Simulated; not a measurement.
The following input was run with an electronic-structure code.

```yaml
crystal:
  lattice:
    - [3.6094684671, 0.0, 0.0]
    - [0.0, 5.0855556011, 0.0]
    - [0.0, 0.0, 37.8628839904]
  atoms:
    - { symbol: S, position: [0.25, 0.629346383, 0.4216720787] }
    - { symbol: S, position: [0.25, 0.2195976144, 0.4228723659] }
    - { symbol: Zr, position: [0.75, 0.4284967695, 0.4635232245] }
    - { symbol: S, position: [0.75, 0.9280525551, 0.4869777951] }
    - { symbol: S, position: [0.25, 0.4286961709, 0.5130222049] }
    - { symbol: Zr, position: [0.25, 0.9282519564, 0.5364767755] }
    - { symbol: S, position: [0.75, 0.1371511116, 0.5771276341] }
    - { symbol: S, position: [0.75, 0.727402343, 0.5783279213] }
  periodic: [true, true, false]
basis:
  ecutwfc: 420
kpoints:
  mp_grid: { grid: [8, 6, 1] }
hamiltonian:
  xc: pbe
  dispersion: d3bj
scf:
  occupations: { method: gaussian, width: 0.02 }
output:
  forces: true
  stress: true
  eigenvalues: true
  write_density: true
  write_potential: true
  elf: true
  volumetric_format: npy
relax:
  adjacent_minimum: "off"
  f_tol: 0.005
  max_steps: 80
  cell: { stress_2d_tol: 0.02 }
```

Run as
```bash
dft run input.yaml --threads 2 --pin off --max-ram 5120MiB --backend cpu --events-out ev --progress --plain --runs-dir out
```

The calculation used DFT PBE+D3(BJ), scalar-relativistic, plane waves, PAW.

Abridged output:

```
Pseudopotentials: kind: paw
Pseudopotential: S, paw, valence charge 6, recommended cutoff 420 eV (normal)
Pseudopotential: Zr, paw, valence charge 12, recommended cutoff 420 eV (normal)
Functional definition: PBE
Crystal: 8 atoms, lattice volume = 695.017 Å³
Basis set: ecut = 420 eV, 13531 PW (Γ), exchange–correlation on 50×72×512 points (8 copies of the dense FFT grid, shifted against one another)
Bands: 38, of which v1, the nominal top of the filled ones, is band 30 counted from 1 (29 counted from 0)
Symmetry: 4 space group operations
Space group: P21/m (ITA 11), of the structure as read, at distance tolerance 8.9e-5 Å
k-points: 20 of 48
Initial density: superposition of atomic densities (neutral atoms: chi_scale 0, normalization atom), corrected by the library's trained network
Initial wavefunctions: pseudopotential atomic-orbital guess
Functional: x = pbe(κ = 0.804, μ = 0.21951497), c = pbe(β = 0.06672455)
SCF iter   1: F=—  HF=-13792.248705 eV  |F-HF|=—  |Δ(HF+E_count)|=         —  Δρ=2.17e-3  dr2=8.08e-2  ethr=1.77e-3  ⟨swp⟩=11.0  Hψ=4777  notcnv=0  defer=2
SCF iter   2: F=—  HF=-13792.245817 eV  |F-HF|=—  |Δ(HF+E_count)|=   2.89e-3  Δρ=1.43e-3  dr2=3.51e-2  ethr=1.35e-4  ⟨swp⟩=4.7  Hψ=1970  notcnv=0  defer=53
SCF iter   3: F=—  HF=-13792.242299 eV  |F-HF|=—  |Δ(HF+E_count)|=   3.52e-3  Δρ=7.80e-4  dr2=3.15e-3  ethr=5.85e-5  ⟨swp⟩=3.1  Hψ=1195  notcnv=0  defer=53
SCF iter   4: F=—  HF=-13792.244474 eV  |F-HF|=—  |Δ(HF+E_count)|=   2.17e-3  Δρ=2.01e-4  dr2=2.79e-4  ethr=5.25e-6  ⟨swp⟩=3.5  Hψ=1773  notcnv=0  defer=53
SCF iter   5: F=—  HF=-13792.244617 eV  |F-HF|=—  |Δ(HF+E_count)|=   1.43e-4  Δρ=6.41e-5  dr2=2.58e-5  ethr=4.66e-7  ⟨swp⟩=2.6  Hψ=1297  notcnv=0  defer=53
SCF iter   6: F=—  HF=-13792.244679 eV  |F-HF|=—  |Δ(HF+E_count)|=   6.14e-5  Δρ=2.06e-5  dr2=5.23e-6  ethr=4.31e-8  ⟨swp⟩=3.2  Hψ=1653  notcnv=0  defer=53
SCF iter   7: F=—  HF=-13792.244678 eV  |F-HF|=—  |Δ(HF+E_count)|=   7.22e-7  Δρ=5.09e-6  dr2=1.79e-7  ethr=8.72e-9  ⟨swp⟩=2.8  Hψ=1301  notcnv=0  defer=53
SCF iter   8: F=-13792.244678 eV  HF=-13792.244678 eV  |F-HF|=3.39e-8  |Δ(HF+E_count)|=   3.08e-7  Δρ=1.67e-6  dr2=1.28e-8  ethr=1.67e-10  ⟨swp⟩=23.8  Hψ=8212  notcnv=0
SCF 1 converged in 8 iterations: F = -13792.244678 eV  dr2 = 1.28e-8
relax step   1: F+E_penalty+E_count = -13792.24467848 eV  Δ(F+E_penalty+E_count) = +0.000e0 eV  max|allowed force component| = 6.970e-2 eV/Å  Δτ_max = 0.0000 Å  P = +0.421 N/m  Ω = 695.017 Å³  fix = [c, alpha, beta]  reactions: c +0.000 N/m; alpha +0.000 N/m/rad (8 SCF iters, dr2 threshold 1.00e-7 eV, accepted)
Crystal: 8 atoms, lattice volume = 696.180 Å³
Basis set: ecut = 420 eV, 13559 PW (Γ), exchange–correlation on 50×72×512 points (8 copies of the dense FFT grid, shifted against one another)
Initial density: handed on by an earlier stage of this run
Initial wavefunctions: those handed on with the density
SCF iter   1: F=—  HF=-13792.244714 eV  |F-HF|=—  |Δ(HF+E_count)|=         —  Δρ=1.08e-3  dr2=9.21e-3  ethr=1.46e-5  ⟨swp⟩=3.2  Hψ=4811  notcnv=0
SCF iter   2: F=—  HF=-13792.243760 eV  |F-HF|=—  |Δ(HF+E_count)|=   9.54e-4  Δρ=5.23e-4  dr2=3.79e-3  ethr=1.46e-5  ⟨swp⟩=2.7  Hψ=1312  notcnv=0
SCF iter   3: F=—  HF=-13792.243300 eV  |F-HF|=—  |Δ(HF+E_count)|=   4.60e-4  Δρ=3.46e-4  dr2=7.93e-4  ethr=6.32e-6  ⟨swp⟩=2.9  Hψ=1323  notcnv=0
SCF iter   4: F=—  HF=-13792.243223 eV  |F-HF|=—  |Δ(HF+E_count)|=   7.73e-5  Δρ=1.45e-4  dr2=1.27e-4  ethr=1.32e-6  ⟨swp⟩=2.2  Hψ=1200  notcnv=0
SCF iter   5: F=—  HF=-13792.243356 eV  |F-HF|=—  |Δ(HF+E_count)|=   1.33e-4  Δρ=3.21e-5  dr2=5.24e-6  ethr=2.12e-7  ⟨swp⟩=2.5  Hψ=1310  notcnv=0
SCF iter   6: F=—  HF=-13792.243357 eV  |F-HF|=—  |Δ(HF+E_count)|=   6.99e-7  Δρ=6.55e-6  dr2=3.47e-7  ethr=5.70e-10  ⟨swp⟩=17.1  Hψ=9245  notcnv=0
SCF iter   7: F=-13792.243357 eV  HF=-13792.243357 eV  |F-HF|=5.96e-9  |Δ(HF+E_count)|=   2.77e-8  Δρ=1.44e-6  dr2=2.10e-8  ethr=5.70e-10  ⟨swp⟩=12.1  Hψ=6106  notcnv=0
SCF 2 converged in 7 iterations: F = -13792.243357 eV  dr2 = 2.10e-8
relax step   2: F+E_penalty+E_count = -13792.24335715 eV  Δ(F+E_penalty+E_count) = +1.321e-3 eV  max|allowed force component| = 8.000e-2 eV/Å  Δτ_max = 0.0356 Å  P = -0.143 N/m  Ω = 696.180 Å³  energy of the carried Pulay correction = -2.622e-5 eV  fix = [c, alpha, beta]  (7 SCF iters, dr2 threshold 3.42e-7 eV, rejected (line search))
Crystal: 8 atoms, lattice volume = 696.805 Å³
Basis set: ecut = 420 eV, 13575 PW (Γ), exchange–correlation on 50×72×512 points (8 copies of the dense FFT grid, shifted against one another)
SCF iter   1: F=—  HF=-13792.247061 eV  |F-HF|=—  |Δ(HF+E_count)|=         —  Δρ=7.00e-4  dr2=3.18e-3  ethr=4.92e-6  ⟨swp⟩=3.1  Hψ=4745  notcnv=0
SCF iter   2: F=—  HF=-13792.246708 eV  |F-HF|=—  |Δ(HF+E_count)|=   3.53e-4  Δρ=3.30e-4  dr2=1.17e-3  ethr=4.92e-6  ⟨swp⟩=2.2  Hψ=1161  notcnv=0
SCF iter   3: F=—  HF=-13792.246588 eV  |F-HF|=—  |Δ(HF+E_count)|=   1.21e-4  Δρ=2.15e-4  dr2=3.90e-4  ethr=1.95e-6  ⟨swp⟩=2.9  Hψ=1249  notcnv=0
SCF iter   4: F=—  HF=-13792.246547 eV  |F-HF|=—  |Δ(HF+E_count)|=   4.03e-5  Δρ=3.24e-5  dr2=4.70e-6  ethr=6.49e-7  ⟨swp⟩=2.6  Hψ=1318  notcnv=0
SCF iter   5: F=—  HF=-13792.246672 eV  |F-HF|=—  |Δ(HF+E_count)|=   1.25e-4  Δρ=9.47e-6  dr2=6.23e-7  ethr=7.84e-9  ⟨swp⟩=3.0  Hψ=1667  notcnv=0
SCF iter   6: F=—  HF=-13792.246672 eV  |F-HF|=—  |Δ(HF+E_count)|=   5.30e-8  Δρ=3.81e-6  dr2=2.02e-7  ethr=1.04e-9  ⟨swp⟩=2.9  Hψ=1444  notcnv=0
SCF iter   7: F=—  HF=-13792.246672 eV  |F-HF|=—  |Δ(HF+E_count)|=   3.49e-8  Δρ=7.98e-7  dr2=5.26e-9  ethr=3.36e-10  ⟨swp⟩=2.6  Hψ=1282  notcnv=0
SCF iter   8: F=—  HF=-13792.246672 eV  |F-HF|=—  |Δ(HF+E_count)|=   1.34e-9  Δρ=2.73e-7  dr2=5.26e-10  ethr=8.77e-12  ⟨swp⟩=3.0  Hψ=1585  notcnv=0
SCF iter   9: F=—  HF=-13792.246672 eV  |F-HF|=—  |Δ(HF+E_count)|=   1.22e-9  Δρ=7.90e-8  dr2=5.19e-11  ethr=1.00e-12  ⟨swp⟩=3.1  Hψ=1581  notcnv=0
SCF iter  10: F=—  HF=-13792.246672 eV  |F-HF|=—  |Δ(HF+E_count)|=  2.73e-11  Δρ=2.76e-8  dr2=8.79e-12  ethr=1.00e-12  ⟨swp⟩=10.3  Hψ=5537  notcnv=0
SCF iter  11: F=-13792.246672 eV  HF=-13792.246672 eV  |F-HF|=5.28e-11  |Δ(HF+E_count)|=  2.55e-11  Δρ=9.46e-9  dr2=5.27e-13  ethr=1.00e-12  ⟨swp⟩=7.0  Hψ=3446  notcnv=0
SCF 3 converged in 11 iterations: F = -13792.246672 eV  dr2 = 5.27e-13
relax step   3: F+E_penalty+E_count = -13792.24667201 eV  Δ(F+E_penalty+E_count) = -1.994e-3 eV  max|allowed force component| = 2.177e-2 eV/Å  Δτ_max = 0.0166 Å  P = +0.012 N/m  Ω = 696.805 Å³  energy of the carried Pulay correction = -4.028e-5 eV  fix = [c, alpha, beta]  reactions: c  0.000 N/m; alpha  0.000 N/m/rad (11 SCF iters, accepted)
Crystal: 8 atoms, lattice volume = 697.134 Å³
SCF iter   1: F=—  HF=-13792.247653 eV  |F-HF|=—  |Δ(HF+E_count)|=         —  Δρ=7.72e-4  dr2=2.26e-3  ethr=3.70e-6  ⟨swp⟩=3.0  Hψ=4617  notcnv=0
SCF iter   2: F=—  HF=-13792.247225 eV  |F-HF|=—  |Δ(HF+E_count)|=   4.27e-4  Δρ=3.61e-4  dr2=4.39e-4  ethr=3.70e-6  ⟨swp⟩=2.1  Hψ=1120  notcnv=0
SCF iter   3: F=—  HF=-13792.247193 eV  |F-HF|=—  |Δ(HF+E_count)|=   3.25e-5  Δρ=7.54e-5  dr2=1.14e-4  ethr=7.31e-7  ⟨swp⟩=2.7  Hψ=1346  notcnv=0
SCF iter   4: F=—  HF=-13792.247175 eV  |F-HF|=—  |Δ(HF+E_count)|=   1.83e-5  Δρ=3.30e-5  dr2=2.03e-5  ethr=1.89e-7  ⟨swp⟩=2.6  Hψ=1212  notcnv=0
SCF iter   5: F=—  HF=-13792.247345 eV  |F-HF|=—  |Δ(HF+E_count)|=   1.70e-4  Δρ=1.04e-5  dr2=1.18e-6  ethr=3.38e-8  ⟨swp⟩=2.6  Hψ=1150  notcnv=0
SCF iter   6: F=—  HF=-13792.247345 eV  |F-HF|=—  |Δ(HF+E_count)|=   6.26e-9  Δρ=2.79e-6  dr2=5.49e-8  ethr=1.97e-9  ⟨swp⟩=3.3  Hψ=1617  notcnv=0
SCF iter   7: F=-13792.247345 eV  HF=-13792.247345 eV  |F-HF|=1.78e-10  |Δ(HF+E_count)|=   2.23e-8  Δρ=9.04e-7  dr2=5.54e-9  ethr=4.94e-11  ⟨swp⟩=16.9  Hψ=7534  notcnv=0
SCF 4 converged in 7 iterations: F = -13792.247345 eV  dr2 = 5.54e-9
relax step   4: F+E_penalty+E_count = -13792.24734495 eV  Δ(F+E_penalty+E_count) = -6.729e-4 eV  max|allowed force component| = 1.005e-2 eV/Å  Δτ_max = 0.0203 Å  P = +0.009 N/m  Ω = 697.134 Å³  energy of the carried Pulay correction = -4.769e-5 eV  fix = [c, alpha, beta]  reactions: c +0.000 N/m; alpha  0.000 N/m/rad (7 SCF iters, dr2 threshold 2.96e-8 eV, accepted)
Crystal: 8 atoms, lattice volume = 697.752 Å³
Basis set: ecut = 420 eV, 13583 PW (Γ), exchange–correlation on 50×72×512 points (8 copies of the dense FFT grid, shifted against one another)
SCF iter   1: F=—  HF=-13792.247169 eV  |F-HF|=—  |Δ(HF+E_count)|=         —  Δρ=1.51e-4  dr2=9.72e-5  ethr=1.63e-7  ⟨swp⟩=3.7  Hψ=4924  notcnv=0
SCF iter   2: F=—  HF=-13792.247320 eV  |F-HF|=—  |Δ(HF+E_count)|=   1.52e-4  Δρ=6.94e-5  dr2=1.69e-5  ethr=1.62e-7  ⟨swp⟩=2.3  Hψ=1188  notcnv=0
SCF iter   3: F=—  HF=-13792.247319 eV  |F-HF|=—  |Δ(HF+E_count)|=   1.46e-6  Δρ=1.93e-5  dr2=5.81e-6  ethr=2.81e-8  ⟨swp⟩=3.5  Hψ=1532  notcnv=0
SCF iter   4: F=—  HF=-13792.247312 eV  |F-HF|=—  |Δ(HF+E_count)|=   6.79e-6  Δρ=7.91e-6  dr2=9.43e-7  ethr=9.68e-9  ⟨swp⟩=2.0  Hψ=1074  notcnv=0
SCF iter   5: F=—  HF=-13792.247312 eV  |F-HF|=—  |Δ(HF+E_count)|=   7.95e-8  Δρ=2.36e-6  dr2=4.37e-8  ethr=1.57e-9  ⟨swp⟩=3.0  Hψ=1346  notcnv=0
SCF iter   6: F=-13792.247312 eV  HF=-13792.247312 eV  |F-HF|=2.55e-9  |Δ(HF+E_count)|=   2.69e-9  Δρ=8.07e-7  dr2=2.62e-9  ethr=1.05e-11  ⟨swp⟩=13.3  Hψ=7740  notcnv=0
SCF 5 converged in 6 iterations: F = -13792.247312 eV  dr2 = 2.62e-9
relax step   5: F+E_penalty+E_count = -13792.24731175 eV  Δ(F+E_penalty+E_count) = +3.321e-5 eV  max|allowed force component| = 1.689e-2 eV/Å  Δτ_max = 0.0038 Å  P = -0.045 N/m  Ω = 697.752 Å³  energy of the carried Pulay correction = -6.158e-5 eV  fix = [c, alpha, beta]  (6 SCF iters, dr2 threshold 6.31e-9 eV, rejected (line search))
Crystal: 8 atoms, lattice volume = 697.280 Å³
SCF iter   1: F=—  HF=-13792.247205 eV  |F-HF|=—  |Δ(HF+E_count)|=         —  Δρ=8.94e-5  dr2=3.84e-5  ethr=6.58e-8  ⟨swp⟩=3.1  Hψ=4598  notcnv=0
SCF iter   2: F=—  HF=-13792.247368 eV  |F-HF|=—  |Δ(HF+E_count)|=   1.62e-4  Δρ=4.25e-5  dr2=7.36e-6  ethr=6.40e-8  ⟨swp⟩=3.0  Hψ=1226  notcnv=0
SCF iter   3: F=—  HF=-13792.247375 eV  |F-HF|=—  |Δ(HF+E_count)|=   6.85e-6  Δρ=1.69e-5  dr2=6.44e-6  ethr=1.23e-8  ⟨swp⟩=3.2  Hψ=1420  notcnv=0
SCF iter   4: F=—  HF=-13792.247365 eV  |F-HF|=—  |Δ(HF+E_count)|=   9.30e-6  Δρ=5.37e-6  dr2=1.84e-7  ethr=1.07e-8  ⟨swp⟩=2.0  Hψ=1035  notcnv=0
SCF iter   5: F=—  HF=-13792.247364 eV  |F-HF|=—  |Δ(HF+E_count)|=   1.77e-6  Δρ=1.73e-6  dr2=2.23e-8  ethr=3.06e-10  ⟨swp⟩=3.1  Hψ=1538  notcnv=0
SCF iter   6: F=—  HF=-13792.247364 eV  |F-HF|=—  |Δ(HF+E_count)|=  7.91e-10  Δρ=5.74e-7  dr2=1.41e-9  ethr=3.71e-11  ⟨swp⟩=2.8  Hψ=1354  notcnv=0
SCF iter   7: F=—  HF=-13792.247364 eV  |F-HF|=—  |Δ(HF+E_count)|=   1.60e-9  Δρ=1.19e-7  dr2=2.23e-10  ethr=2.35e-12  ⟨swp⟩=3.1  Hψ=1592  notcnv=0
SCF iter   8: F=—  HF=-13792.247364 eV  |F-HF|=—  |Δ(HF+E_count)|=  4.18e-11  Δρ=4.18e-8  dr2=1.65e-11  ethr=1.00e-12  ⟨swp⟩=2.5  Hψ=1212  notcnv=0
SCF iter   9: F=-13792.247364 eV  HF=-13792.247364 eV  |F-HF|=8.55e-11  |Δ(HF+E_count)|=  2.55e-11  Δρ=1.31e-8  dr2=1.42e-12  ethr=1.00e-12  ⟨swp⟩=10.4  Hψ=4994  notcnv=0
SCF 6 converged in 9 iterations: F = -13792.247364 eV  dr2 = 1.42e-12
relax step   6: F+E_penalty+E_count = -13792.24736366 eV  Δ(F+E_penalty+E_count) = -1.870e-5 eV  max|allowed force component| = 2.452e-3 eV/Å  Δτ_max = 0.0018 Å  P = +0.006 N/m  Ω = 697.280 Å³  energy of the carried Pulay correction = -5.097e-5 eV  fix = [c, alpha, beta]  reactions: c  0.000 N/m; alpha  0.000 N/m/rad (9 SCF iters, accepted)
Initial wavefunctions: pseudopotential atomic-orbital guess (no wavefunctions were taken with the density)
SCF iter   1: F=—  HF=-13792.247223 eV  |F-HF|=—  |Δ(HF+E_count)|=         —  Δρ=2.65e-6  dr2=6.59e-9  ethr=1.63e-7  ⟨swp⟩=6.1  Hψ=8298  notcnv=0
SCF iter   2: F=—  HF=-13792.247407 eV  |F-HF|=—  |Δ(HF+E_count)|=   1.84e-4  Δρ=1.38e-6  dr2=4.31e-9  ethr=1.10e-11  ⟨swp⟩=6.0  Hψ=3227  notcnv=0
SCF iter   3: F=—  HF=-13792.247410 eV  |F-HF|=—  |Δ(HF+E_count)|=   3.26e-6  Δρ=9.79e-7  dr2=9.10e-10  ethr=7.18e-12  ⟨swp⟩=2.0  Hψ=1045  notcnv=0
SCF iter   4: F=—  HF=-13792.247416 eV  |F-HF|=—  |Δ(HF+E_count)|=   5.62e-6  Δρ=2.77e-7  dr2=1.09e-9  ethr=1.52e-12  ⟨swp⟩=3.5  Hψ=1715  notcnv=0
SCF iter   5: F=—  HF=-13792.247416 eV  |F-HF|=—  |Δ(HF+E_count)|=   5.47e-7  Δρ=8.32e-8  dr2=6.47e-11  ethr=1.52e-12  ⟨swp⟩=2.4  Hψ=1147  notcnv=0
SCF iter   6: F=—  HF=-13792.247416 eV  |F-HF|=—  |Δ(HF+E_count)|=   1.09e-7  Δρ=3.31e-8  dr2=8.68e-12  ethr=1.00e-12  ⟨swp⟩=1.8  Hψ=917  notcnv=0
SCF iter   7: F=-13792.247416 eV  HF=-13792.247416 eV  |F-HF|=1.01e-9  |Δ(HF+E_count)|=   1.63e-8  Δρ=1.04e-8  dr2=4.99e-13  ethr=1.00e-12  ⟨swp⟩=10.6  Hψ=4936  notcnv=0
SCF 7 converged in 7 iterations: F = -13792.247416 eV  dr2 = 4.99e-13
SCF converged after 7 iterations
Free energy (F): -13792.247416 eV
Harris-Foulkes:  -13792.247416 eV  (|F-HF|=1.01e-9)
Internal energy: -13792.247416 eV  (E = F + TS)
E sigma→0 (E₀):  -13792.247416 eV
Fermi energy:    -5.414166 eV
--- Per-component energies (eV) ---
  E_band       = -1101.799586
  E_kinetic    = 1310.590003
  E_local      = -126211.665949  (includes V_loc(G=0)·N_el)
  E_nonlocal   = 327.865904
  E_hartree    = 62285.346576
  E_xc         = -909.172469
  E_vxc        = -910.591828  (∫ρ·V_xc dr)
  E_paw        = -9508.508959  (= ΣΔE_a)
  E_vpaw       = -188.690902  (= ΣTr[D̂ρ^β])
  E_aug_tail   = 0.000057  (compensation charges beyond the density's cutoff)
  E_ewald      = 58915.686646
  E_disp       = -2.389225  (pairwise vdW)
  E_smearing   =  0.000000  (= −TS)
--- Forces (eV/Å), atoms counted from 1 ---
  atom   1  S      0.00000000     0.00244390     0.00085993
  atom   2  S      0.00000000    -0.00113425    -0.00055608
  atom   3  Zr     0.00000000     0.00001641    -0.00020265
  atom   4  S      0.00000000    -0.00013082    -0.00145434
  atom   5  S      0.00000000     0.00013082     0.00145434
  atom   6  Zr     0.00000000    -0.00001641     0.00020265
  atom   7  S      0.00000000     0.00113425     0.00055608
  atom   8  S      0.00000000    -0.00244390    -0.00085993
--- 2D stress c σ (N/m, compression-positive) ---
        0.000056       0.000000       0.000000
        0.000000       0.011850       0.000000
        0.000000       0.000000       0.000000
  P = ½ c Tr σ = 0.0060 N/m
--- Band table (eV; the first three rows and the last of 20) ---
  k-point 0: bands = ["-54.5333", "-54.5298", "-32.7164", "-32.6690", "-32.5544", "-32.5427", "-32.4929", "-32.4617", "-20.7760", "-20.6740", "-18.3815", "-17.2681", "-15.9540", "-15.9505", "-11.6196", "-11.3819", "-10.8383", "-10.2862", "-9.8492", "-9.3279", "-9.2805", "-8.2950", "-7.8689", "-7.1447", "-6.5215", "-6.3966", "-6.3300", "-6.2757", "-6.0586", "-6.0580", "-4.8742", "-4.3472", "-2.4808", "-2.4774", "-2.1598", "-1.8279", "-1.8014", "-1.7949"]
  k-point 1: bands = ["-54.5331", "-54.5300", "-32.7139", "-32.6729", "-32.5536", "-32.5434", "-32.4924", "-32.4656", "-20.7184", "-20.6285", "-18.3029", "-17.3522", "-16.2096", "-16.1704", "-11.1436", "-11.1218", "-10.7002", "-9.9845", "-9.8411", "-9.2973", "-9.2587", "-8.2746", "-7.8534", "-7.2299", "-6.8606", "-6.7314", "-6.4055", "-6.3133", "-6.2697", "-5.9544", "-4.7413", "-4.3405", "-2.9820", "-2.5579", "-2.3681", "-2.0878", "-1.9289", "-1.7724"]
  k-point 2: bands = ["-54.5324", "-54.5306", "-32.7065", "-32.6830", "-32.5513", "-32.5454", "-32.4901", "-32.4747", "-20.5883", "-20.5341", "-18.1013", "-17.5834", "-16.6312", "-16.5577", "-10.8430", "-10.2578", "-10.0415", "-9.8190", "-9.2329", "-9.2140", "-9.1737", "-8.2506", "-7.7726", "-7.7126", "-7.5902", "-7.1991", "-6.4979", "-6.4787", "-6.2442", "-6.0210", "-4.5232", "-4.3513", "-3.8616", "-3.4920", "-3.0789", "-2.6199", "-2.1830", "-2.0833"]
  k-point 19: bands = ["-54.5189", "-54.5189", "-32.7897", "-32.7897", "-32.6376", "-32.6376", "-32.4604", "-32.4604", "-20.2174", "-20.2174", "-17.4410", "-17.4410", "-16.6158", "-16.6158", "-10.8999", "-10.8999", "-9.7006", "-9.7006", "-9.1819", "-9.1819", "-9.0657", "-9.0657", "-8.7221", "-8.7221", "-7.8805", "-7.8805", "-7.4991", "-7.4991", "-6.9453", "-6.9453", "-4.2359", "-4.2359", "-2.6958", "-2.6958", "-2.3531", "-2.3531", "-1.7773", "-1.7773"]
--- Relaxed structure (6 steps of the walk, 4 accepted, 1 SCFs on fresh bases) ---
  F+E_penalty+E_count = -13792.24741629 eV   max|allowed force component| = 2.444e-3 eV/Å   (the final SCF, on the basis selected at the relaxed cell)
  cell:  # Å, volume = 697.2799 Å³
    - [3.61037695, 0.0, 9.96800116e-115]
    - [0.0, 5.10083050, -1.61898042e-116]
    - [1.04563116e-113, -1.20536029e-115, 37.8628839904]
  atoms:
    - { symbol: S, position: [0.25, 0.63264818, 0.42205619] }
    - { symbol: S, position: [0.25, 0.22357305, 0.42211357] }
    - { symbol: Zr, position: [0.75, 0.42832820, 0.46351933] }
    - { symbol: S, position: [0.75, 0.92833983, 0.48702372] }
    - { symbol: S, position: [0.25, 0.42840888, 0.51297627] }
    - { symbol: Zr, position: [0.25, 0.92842051, 0.53648066] }
    - { symbol: S, position: [0.75, 0.13317566, 0.57788642] }
    - { symbol: S, position: [0.75, 0.72410054, 0.57794380] }
```

The relaxation met its thresholds.

It took 5.5 min on 2 threads of Arm Neoverse N1, on a shared host, peak memory 1.1 GiB.